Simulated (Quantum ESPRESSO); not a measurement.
# WO2: equation of state with PBE

The system is WO2.

```
W O
1.0
     1.62029    0.93548    4.69498
    -1.62029    0.93548    4.69498
     0.00000   -1.87095    4.69498
W O
1 2
Direct
  0.50000 0.50000 0.50000
  0.76373 0.76373 0.76373
  0.23627 0.23627 0.23627
```

The cell comes from a database or a generator and needn't be the stable form of this composition.

```json
{"Program": "Quantum ESPRESSO 7.5", "Task": "equation of state", "Functional": "PBE", "Potentials or basis": "SSSP 1.3 efficiency PBE", "Cutoff": "748 eV", "Density cutoff": "5987 eV", "k mesh": "10 × 10 × 10", "Occupations": "fermi-dirac, width 0.05 eV", "Spin": "no spin polarisation", "Mixing beta": "0.5", "Most SCF iterations": "120", "SCF threshold": "6e-10 Ry"}
```

- Equilibrium volume: 13.03 Å³/atom (rough: see the caveat)
- Bulk modulus at fixed shape and positions: 224 GPa (rough)

Energy against volume, from the lowest point:
| volume (Å³/atom) | energy (meV/atom) |
| --- | --- |
| 13.379 | 0.00 |
| 13.663 | 13.44 |
| 13.948 | 33.52 |
| 14.233 | 59.46 |
| 14.517 | 90.60 |
| 14.802 | 126.34 |
| 15.087 | 166.14 |

All runs of the series together: 12 min on 1 thread of AMD EPYC 7R13 Processor (Zen 3) (shared host).

Caveat: the minimum lies near or beyond the end of the volumes run; the cell was scaled at fixed shape and fractional positions, which overstates the stiffness of a crystal with free parameters, most of all of layers and chains. Spin-orbit coupling is left out, which matters for the levels of W.
